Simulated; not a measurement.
# B2W: strong compression

Aim: compress B2W step by step, far beyond the usual range, and follow pressure and electronic structure. Methods of the runs shown: LAPW and crystal datasets. Companion runs by PAW are cited. Its runs: the reference run (LAPW); volume scaled by 0.85 (LAPW); volume scaled by 0.75 (LAPW); volume scaled by 0.45 (LAPW and crystal datasets).

Program: an electronic-structure code. Level of theory: DFT PBE, with the methods named in each step. These are calculated values, not measurements.

2 further runs of the same task are left out: 2 that didn't finish.

### Step 1. The structure to begin with

The structure is hexagonal, space group P6/mmm (No. 191). Conventional cell: a = 3.020 Å, b = 3.020 Å, c = 3.050 Å, α = 90.00°, β = 90.00°, γ = 120.00°. B (site symmetry -6m2) is surrounded by 3 B at 1.74 Å and 6 W at 2.32 Å. Around W (site symmetry 6/mmm) lie 12 B at 2.32 Å.

Structure file:

```
CELL_PARAMETERS angstrom
3.02000 0.00000 0.00000
-1.51000 2.61540 0.00000
0.00000 0.00000 3.05000
ATOMIC_POSITIONS crystal
B 0.33333 0.66667 0.50000
B 0.66667 0.33333 0.50000
W 0.00000 0.00000 0.00000
```

Whether this phase is the stable one at these pressures isn't tested.

Atoms are numbered in the order of the input: B1, B2, W3.

### Step 2. The reference volume, LAPW

The input, input.yaml:

```yaml
crystal:
  lattice:
    - [3.02, 0.0, 0.0]
    - [-1.51, 2.6153967194, 0.0]
    - [0.0, 0.0, 3.05]
  atoms:
    - { symbol: B, position: [0.3333333333, 0.6666666667, 0.5] }
    - { symbol: B, position: [0.6666666667, 0.3333333333, 0.5] }
    - { symbol: W, position: [0.0, 0.0, 0.0] }
kpoints:
  mp_grid: { grid: [14, 14, 12] }
  band_path:
    path:
      - [0.0, 0.0, 0.0]
      - [0.5, 0.0, 0.0]
      - [0.3333333333, 0.3333333333, 0.0]
      - [0.0, 0.0, 0.0]
      - [0.0, 0.0, 0.5]
      - [0.5, 0.0, 0.5]
      - [0.3333333333, 0.3333333333, 0.5]
      - [0.0, 0.0, 0.5]
      - [0.5, 0.0, 0.5]
    npoints: 14
scf:
  occupations: { method: fermi_dirac, width: 0.05 }
hamiltonian:
  xc: pbe
  pseudopotentials: { kind: all_electron, lapw: { basis_error: 0.001 } }
output:
  forces: true
  stress: true
  eigenvalues: true
  populations: true
```

Command:

```
> dft run input.yaml --threads 1 --pin off --max-ram 3072MiB --backend cpu --events-out ev --progress --plain --runs-dir out
```

What it wrote:

```text
B: projections on atomic orbitals take those of the free atom 1s2 2s2 2p1, of charge +0.00 (hamiltonian.pseudopotentials.projection_atoms)
W: projections on atomic orbitals take those of the free atom 1s2 2s2 2p6 3s2 3p6 3d10 4s2 4p6 4d10 4f14 5s2 5p6 5d4 6s2, of charge +0.00 (hamiltonian.pseudopotentials.projection_atoms)
LAPW: plane waves up to 9.077 Å⁻¹, error target 1.0e-3 eV per atom; small_component_spin mean_spin; B in spheres of 0.872 Å, 5 of its electrons in bands, Dirac shells []; W in spheres of 1.325 Å, 44 of its electrons in bands, Dirac shells []
Engine: dft
Pseudopotentials: kind: all_electron
Pseudopotential: B, LAPW, valence charge 5, Koelling and Harmon's equation, gaussian nucleus
Pseudopotential: W, LAPW, valence charge 44, Koelling and Harmon's equation, gaussian nucleus
Functional definition: PBE
  parameter kappa = 0.804
  parameter beta = 0.06672455060314922
  exchange = pbe_x(kappa = kappa, mu = beta*pi^2/3)
  correlation = pbe_c(beta = beta)
Crystal: 3 atoms, lattice volume = 24.090 Å³
Basis set: ecut = 313.943845964138 eV, 315 PW (Γ), exchange–correlation at level 2
Bands: 33, of which v1, the nominal top of the filled ones, is band 27 counted from 1 (26 counted from 0)
Symmetry: 24 space group operations
Space group: P6/mmm (ITA 191), of the structure as read, at distance tolerance 2.9e-5 Å
k-points: 168 of 2352
Non-local potential: B, projectors of the file, none
Non-local potential: W, projectors of the file, none
Initial density: superposition of atomic densities (chi_scale 0.1, normalization cell, long waves kept (reshape's long-wave potential 0.00 eV rms))
Initial wavefunctions: plane waves of lowest kinetic energy (no species holds an atomic orbital)
Functional: x = pbe(κ = 0.804, μ = 0.2195149727645171), c = pbe(β = 0.06672455060314922)
iter 1 solved again at ethr=7.98e-3 eV; its pass at ethr=1.00e-1 eV (dr2=4.31e0 eV) is discarded
SCF iter   1: F=—  HF=-440556.167648 eV  |F-HF|=—  |Δ(HF+E_count)|=         —  Δρ=1.04e-1  dr2=4.31e0  ethr=7.98e-3  ⟨swp⟩=2.0  Hψ=35367  notcnv=0
preconditioner: auto → none  [metal: Δε(μ)=0.007 eV  Ē_g=26.643 eV  σ=0.050 eV  W_gap=0.04  n_scr=8 (ndim 8)  ℏωp=42.8 eV  f_vac=0.000  D(μ)=0.94/eV (n_scr^D=8)  sad-step TF]
SCF iter   2: F=—  HF=-440554.680129 eV  |F-HF|=—  |Δ(HF+E_count)|=    1.49e0  Δρ=3.53e-2  dr2=5.01e-1  ethr=7.98e-3  ⟨swp⟩=2.9  Hψ=15483  notcnv=0
iter 3 solved again at ethr=1.60e-5 eV; its pass at ethr=9.27e-4 eV (dr2=8.66e-3 eV) is discarded
SCF iter   3: F=—  HF=-440554.521493 eV  |F-HF|=—  |Δ(HF+E_count)|=   1.59e-1  Δρ=8.44e-3  dr2=8.67e-3  ethr=1.60e-5  ⟨swp⟩=2.0  Hψ=28996  notcnv=0
SCF iter   4: F=—  HF=-440554.511355 eV  |F-HF|=—  |Δ(HF+E_count)|=         —  Δρ=3.58e-3  dr2=1.30e-3  ethr=1.60e-5  ⟨swp⟩=2.0  Hψ=15685  notcnv=0
the basis was enlarged: its passes take 183.9 KiB over the memory plan, 1 of 1 planned eigensolver slots
SCF iter   5: F=—  HF=-440554.506987 eV  |F-HF|=—  |Δ(HF+E_count)|=   4.37e-3  Δρ=1.20e-3  dr2=1.58e-4  ethr=2.41e-6  ⟨swp⟩=2.1  Hψ=15697  notcnv=0
SCF iter   6: F=—  HF=-440554.506973 eV  |F-HF|=—  |Δ(HF+E_count)|=   1.47e-5  Δρ=1.97e-4  dr2=1.16e-5  ethr=2.92e-7  ⟨swp⟩=2.0  Hψ=15683  notcnv=0
SCF iter   7: F=—  HF=-440554.506971 eV  |F-HF|=—  |Δ(HF+E_count)|=   1.73e-6  Δρ=2.69e-5  dr2=8.79e-8  ethr=2.14e-8  ⟨swp⟩=3.0  Hψ=16189  notcnv=0
SCF iter   8: F=-440554.506971 eV  HF=-440554.506971 eV  |F-HF|=2.39e-9  |Δ(HF+E_count)|=   1.21e-7  Δρ=7.45e-6  dr2=9.12e-9  ethr=1.63e-10  ⟨swp⟩=3.0  Hψ=16390  notcnv=0
SCF 1 converged in 8 iterations: F = -440554.506971 eV  dr2 = 9.12e-9
NSCF: frozen V_eff on 113 k-points
SCF converged after 8 iterations
Free energy (F): -440554.506971 eV
Harris-Foulkes:  -440554.506971 eV  (|F-HF|=2.39e-9)
Internal energy: -440554.495751 eV  (E = F + TS)
E sigma→0 (E₀):  -440554.501361 eV
Entropy (-TS):   -0.011220 eV (-3.740 meV/atom)
Fermi energy:    27.397994 eV
--- Per-component energies (eV) ---
  E_band       = -4958.532109
  E_kinetic    = 493244.635174
  E_xc         = -9061.764970
  E_electrostatic = -924737.365954  (all electrons and nuclei)
  E_smearing   = -0.011220  (= −TS)
  E_closure    = 0.000000  (closes the sum)
  E_atoms      = -440529.762747  (free atoms, spherical and without spin; not in F)
  Σ components = -440554.506971   (vs F -440554.506971, Δ=0.00e0)
  Basis errors (estimates in eV, not in F): energy 3.8e-4 per atom: plane waves 3.4e-4 (1.8e-4 summed), levels above the bands 2.7e-59, relativity 2.8e-8, radial functions 4.0e-5, core shells 7.3e-8; eigenvalues (radial functions only) 3.2e-6; not estimated: angular momenta, meshes, grids; target (lapw.basis_error) 1.0e-3; muffin-tin radii B 0.872 Å, W 1.325 Å
--- Forces (eV/Å), atoms counted from 1 ---
  atom   1  B      0.00000000    -0.00000000    -0.00000000
  atom   2  B     -0.00000000     0.00000000     0.00000000
  atom   3  W      0.00000000    -0.00000000     0.00000000
  max |Σ_I F_I| component: 9.25e-18 eV/Å
--- Stress (GPa, compression-positive) ---
       31.636539      -0.000000      -0.000000
       -0.000000      31.636539      -0.000000
       -0.000000      -0.000000      49.248945
  P = ⅓ Tr σ = 37.5073 GPa (375.073 kbar)
--- Band table (eV; the first three rows and the last of 168) ---
  k-point 0: bands = ["-391.6565", "-391.6373", "-391.6373", "-206.7102", "-206.7042", "-206.7042", "-206.6896", "-206.6896", "-147.2657", "-147.2480", "-47.7355", "-12.1108", "-11.8499", "-11.8499", "-1.8969", "-1.8947", "-1.8947", "-1.8881", "-1.8881", "-1.8820", "-1.8506", "10.6009", "21.0919", "21.0919", "21.1982", "23.6390", "27.7814", "27.7814", "30.7450", "30.7450", "30.8605", "30.8605", "31.0752"]
  k-point 1: bands = ["-391.6565", "-391.6373", "-391.6373", "-206.7102", "-206.7042", "-206.7042", "-206.6896", "-206.6896", "-147.2657", "-147.2480", "-47.7344", "-12.1407", "-11.8472", "-11.8472", "-1.8979", "-1.8941", "-1.8941", "-1.8884", "-1.8884", "-1.8820", "-1.8506", "10.7461", "20.8417", "21.1912", "21.1912", "23.9159", "27.1227", "27.1227", "30.3942", "30.3942", "31.0474", "31.7373", "31.7373"]
  k-point 2: bands = ["-391.6565", "-391.6373", "-391.6373", "-206.7102", "-206.7042", "-206.7042", "-206.6896", "-206.6896", "-147.2657", "-147.2480", "-47.7312", "-12.2217", "-11.8399", "-11.8399", "-1.9006", "-1.8923", "-1.8923", "-1.8893", "-1.8893", "-1.8820", "-1.8506", "11.1677", "19.9801", "21.4883", "21.4883", "24.6034", "26.0193", "26.0193", "29.4828", "29.4828", "30.9728", "33.4837", "33.4837"]
  k-point 167: bands = ["-391.6565", "-391.6373", "-391.6373", "-206.7102", "-206.7042", "-206.7042", "-206.6896", "-206.6896", "-147.2576", "-147.2561", "-47.6775", "-12.4010", "-12.2562", "-12.1676", "-1.9012", "-1.8931", "-1.8916", "-1.8883", "-1.8861", "-1.8749", "-1.8609", "15.1575", "15.8376", "19.9363", "20.9573", "21.3361", "29.2285", "31.0422", "31.6931", "31.9770", "32.7282", "32.9438", "36.0837"]
--- Löwdin populations: 3 sites ---
  site symbol       q [e]
     0      B      5.3502
     1      B      5.3502
     2      W     73.2365
  spilling = 0.000752 (of n_electrons = 84.000000)
```

Run time: 15 s. Hardware: 1 thread of AMD EPYC 9R45 (Zen 5), shared host; peak memory 0.68 GiB.

Read from it: pressure 37.51 GPa; no gap.

Levels at the path's labelled points, in eV from the Fermi level:

```
point  band 24  band 25  band 26  band 27  band 28  band 29  band 30
    Γ    -6.31    -6.20    -3.76     0.38     0.38     3.35     3.35
    M    -6.45    -6.41    -5.54    -0.64     1.43     1.47     2.31
    K   -10.80    -4.92    -4.92    -0.99    -0.99    -0.53     7.74
    Γ    -6.31    -6.20    -3.76     0.38     0.38     3.35     3.35
    A    -3.72    -3.72    -3.00    -3.00    -2.70    -2.70     0.79
    L    -8.20    -8.05    -5.11     2.07     2.12     3.19     5.18
    H    -7.45    -6.22    -6.22     1.78     3.57     4.92     4.92
    A    -3.72    -3.72    -3.00    -3.00    -2.70    -2.70     0.79
    L    -8.20    -8.05    -5.11     2.07     2.12     3.19     5.18
```

### Step 3. Volume scaled by 0.85, LAPW

input.yaml: that of step 2 with these lines changed.

```diff
@@ -2,5 +2,5 @@
   lattice:
-    - [3.02, 0.0, 0.0]
-    - [-1.51, 2.6153967194, 0.0]
-    - [0.0, 0.0, 3.05]
+    - [2.8607500763, 0.0, 0.0]
+    - [-1.4303750382, 2.4774822399, 0.0]
+    - [0.0, 0.0, 2.8891681234]
   atoms:
@@ -22,3 +22,3 @@
       - [0.5, 0.0, 0.5]
-    npoints: 14
+    npoints: 6
 scf:
```

Command:

```
> dft run input.yaml --threads 1 --pin off --max-ram 3072MiB --backend cpu --events-out ev --progress --plain --runs-dir out
```

What it wrote, shortened:

```text
B: projections on atomic orbitals take those of the free atom 1s2 2s2 2p1, of charge +0.00 (hamiltonian.pseudopotentials.projection_atoms)
W: projections on atomic orbitals take those of the free atom 1s2 2s2 2p6 3s2 3p6 3d10 4s2 4p6 4d10 4f14 5s2 5p6 5d4 6s2, of charge +0.00 (hamiltonian.pseudopotentials.projection_atoms)
LAPW: plane waves up to 9.613 Å⁻¹, error target 1.0e-3 eV per atom; small_component_spin mean_spin; B in spheres of 0.826 Å, 5 of its electrons in bands, Dirac shells []; W in spheres of 1.268 Å, 44 of its electrons in bands, Dirac shells []
[...]
Pseudopotentials: kind: all_electron
Pseudopotential: B, LAPW, valence charge 5, Koelling and Harmon's equation, gaussian nucleus
Pseudopotential: W, LAPW, valence charge 44, Koelling and Harmon's equation, gaussian nucleus
Functional definition: PBE
[...]
Crystal: 3 atoms, lattice volume = 20.477 Å³
[...]
NSCF: frozen V_eff on 49 k-points
SCF converged after 8 iterations
Free energy (F): -440552.628780 eV
[...]
E sigma→0 (E₀):  -440552.624461 eV
Entropy (-TS):   -0.008639 eV (-2.880 meV/atom)
Fermi energy:    32.359190 eV
[...]
--- Forces (eV/Å), atoms counted from 1 ---
  atom   1  B     -0.00000000    -0.00000000     0.00000000
  atom   2  B      0.00000000     0.00000000     0.00000000
  atom   3  W      0.00000000     0.00000000     0.00000000
[...]
--- Stress (GPa, compression-positive) ---
      134.430631       0.000000       0.000000
       -0.000000     134.430631       0.000000
        0.000000       0.000000     155.756006
  P = ⅓ Tr σ = 141.5391 GPa (1415.391 kbar)
--- Band table (eV; the first three rows and the last of 168) ---
[...]
--- Löwdin populations: 3 sites ---
  site symbol       q [e]
     0      B      5.3183
     1      B      5.3183
     2      W     73.2949
  spilling = 0.000816 (of n_electrons = 84.000000)
```

Run time: 14 s. Hardware: 1 thread of AMD EPYC 9R45 (Zen 5), shared host; peak memory 0.68 GiB.

This run gives: pressure 141.54 GPa; no gap.

### Step 4. Volume scaled by 0.75, LAPW

input.yaml: that of step 3 with these lines changed.

```diff
@@ -2,5 +2,5 @@
   lattice:
-    - [2.8607500763, 0.0, 0.0]
-    - [-1.4303750382, 2.4774822399, 0.0]
-    - [0.0, 0.0, 2.8891681234]
+    - [2.7438520952, 0.0, 0.0]
+    - [-1.3719260476, 2.3762456186, 0.0]
+    - [0.0, 0.0, 2.7711089041]
   atoms:
```

Command:

```
> dft run input.yaml --threads 1 --pin off --max-ram 3072MiB --backend cpu --events-out ev --progress --plain --runs-dir out
```

What it wrote, shortened:

```text
B: projections on atomic orbitals take those of the free atom 1s2 2s2 2p1, of charge +0.00 (hamiltonian.pseudopotentials.projection_atoms)
W: projections on atomic orbitals take those of the free atom 1s2 2s2 2p6 3s2 3p6 3d10 4s2 4p6 4d10 4f14 5s2 5p6 5d4 6s2, of charge +0.00 (hamiltonian.pseudopotentials.projection_atoms)
LAPW: plane waves up to 10.059 Å⁻¹, error target 1.0e-3 eV per atom; small_component_spin mean_spin; B in spheres of 0.792 Å, 5 of its electrons in bands, Dirac shells []; W in spheres of 1.225 Å, 44 of its electrons in bands, Dirac shells []
[...]
Pseudopotentials: kind: all_electron
Pseudopotential: B, LAPW, valence charge 5, Koelling and Harmon's equation, gaussian nucleus
Pseudopotential: W, LAPW, valence charge 44, Koelling and Harmon's equation, gaussian nucleus
Functional definition: PBE
[...]
Crystal: 3 atoms, lattice volume = 18.068 Å³
[...]
NSCF: frozen V_eff on 49 k-points
SCF converged after 8 iterations
Free energy (F): -440549.620129 eV
[...]
E sigma→0 (E₀):  -440549.616849 eV
Entropy (-TS):   -0.006559 eV (-2.186 meV/atom)
Fermi energy:    36.639530 eV
[...]
--- Forces (eV/Å), atoms counted from 1 ---
  atom   1  B      0.00000000    -0.00000000     0.00000000
  atom   2  B     -0.00000000     0.00000000     0.00000000
  atom   3  W      0.00000000     0.00000000     0.00000000
[...]
--- Stress (GPa, compression-positive) ---
      261.020801      -0.000000       0.000000
       -0.000000     261.020801       0.000000
        0.000000       0.000000     287.346065
  P = ⅓ Tr σ = 269.7959 GPa (2697.959 kbar)
--- Band table (eV; the first three rows and the last of 168) ---
[...]
--- Löwdin populations: 3 sites ---
  site symbol       q [e]
     0      B      5.2886
     1      B      5.2886
     2      W     73.3485
  spilling = 0.000885 (of n_electrons = 84.000000)
```

It took 14 s on 1 thread of AMD EPYC 9R45 (Zen 5), shared host; peak memory 0.69 GiB.

In short: pressure 269.80 GPa; no gap.

### Step 5. Volume scaled by 0.45, LAPW

input.yaml: that of step 4 with these lines changed.

```diff
@@ -2,5 +2,5 @@
   lattice:
-    - [2.7438520952, 0.0, 0.0]
-    - [-1.3719260476, 2.3762456186, 0.0]
-    - [0.0, 0.0, 2.7711089041]
+    - [2.3142544858, 0.0, 0.0]
+    - [-1.1571272429, 2.0042031755, 0.0]
+    - [0.0, 0.0, 2.3372437688]
   atoms:
```

Command:

```
> dft run input.yaml --threads 1 --pin off --max-ram 3072MiB --backend cpu --events-out ev --progress --plain --runs-dir out
```

What it wrote, shortened:

```text
B: projections on atomic orbitals take those of the free atom 1s2 2s2 2p1, of charge +0.00 (hamiltonian.pseudopotentials.projection_atoms)
W: projections on atomic orbitals take those of the free atom 1s2 2s2 2p6 3s2 3p6 3d10 4s2 4p6 4d10 4f14 5s2 5p6 5d4 6s2, of charge +0.00 (hamiltonian.pseudopotentials.projection_atoms)
LAPW: plane waves up to 12.189 Å⁻¹, error target 1.0e-3 eV per atom; small_component_spin mean_spin; B in spheres of 0.668 Å, 5 of its electrons in bands, Dirac shells []; W in spheres of 1.055 Å, 46 of its electrons in bands, Dirac shells []
[...]
Pseudopotentials: kind: all_electron
Pseudopotential: B, LAPW, valence charge 5, Koelling and Harmon's equation, gaussian nucleus
Pseudopotential: W, LAPW, valence charge 46, Koelling and Harmon's equation, gaussian nucleus
Functional definition: PBE
[...]
Crystal: 3 atoms, lattice volume = 10.841 Å³
[...]
NSCF: frozen V_eff on 49 k-points
SCF converged after 8 iterations
Free energy (F): -440515.122022 eV
[...]
E sigma→0 (E₀):  -440515.119827 eV
Entropy (-TS):   -0.004390 eV (-1.463 meV/atom)
Fermi energy:    59.446085 eV
[...]
--- Forces (eV/Å), atoms counted from 1 ---
  atom   1  B     -0.00000000     0.00000000    -0.00000000
  atom   2  B      0.00000000    -0.00000000     0.00000000
  atom   3  W      0.00000000    -0.00000000     0.00000000
[...]
--- Stress (GPa, compression-positive) ---
     1677.007591       0.000000      -0.000000
        0.000000    1677.007591      -0.000000
       -0.000000      -0.000000    1758.218091
  P = ⅓ Tr σ = 1704.0778 GPa (17040.778 kbar)
--- Band table (eV; the first three rows and the last of 168) ---
[...]
--- Löwdin populations: 3 sites ---
  site symbol       q [e]
     0      B      5.1231
     1      B      5.1231
     2      W     73.6359
  spilling = 0.001403 (of n_electrons = 84.000000)
```

Wall time 17 s (1 thread of AMD EPYC 9R45 (Zen 5), shared host); peak memory 0.74 GiB.

This run gives: pressure 1704.08 GPa; no gap.

At the corners of the path (eV, zero at the Fermi level):

```
point  band 25  band 26  band 27  band 28  band 29  band 30  band 31
    Γ   -13.73   -13.73    -3.69     2.34     2.34     5.45     6.30
    M   -14.17    -9.97    -8.07    -0.98     1.42     4.61     6.62
    K   -11.61   -11.08   -11.08    -3.23    -3.23    -1.62    16.86
    Γ   -13.73   -13.73    -3.69     2.34     2.34     5.45     6.30
    A    -8.57    -8.57    -6.91    -6.91    -6.80    -6.80     1.79
    L   -16.87    -9.59    -1.72     6.94     7.23     7.75    13.54
    H    -8.94    -8.94    -7.87     5.36    12.47    13.88    13.88
    A    -8.57    -8.57    -6.91    -6.91    -6.80    -6.80     1.79
    L   -16.87    -9.59    -1.72     6.94     7.23     7.75    13.54
```

(Continued in part 2 of 2.)
